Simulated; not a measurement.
Wires are cut from relaxed bulk ZrO2 (Fm-3m, not its usual structure, 10.82 Å³/atom, gap on the mesh 3.33 eV); atoms and period are relaxed, and energies count from that bulk.

These are results of DFT PBEsol, scalar-relativistic, plane waves, PAW, not measurements.

Cutoff 420 eV, Gaussian smearing of 0.05 eV, energies at zero smearing, symmetry of each start kept, no spin polarisation.

```
                              start atoms k mesh excess energy (eV per host atom) line energy (eV/Å) period (Å) gap on the mesh (eV)
 [110] wire, 12 host atoms a period     12   1×1×9                             0.416               1.525       3.272                  3.79
[110] wire, 15 host atoms a period*     15   1×1×9                             0.642               2.833       3.397                     0
```

* ends far from its start.

An odd mesh misses points on the zone edge, so a gap read on it can be too wide.

Each run keeps its start's symmetry and one magnetic start, so lower states can exist.

Cost: 2 runs of about 38 core-minutes in all, on Arm Neoverse V2 (shared hosts).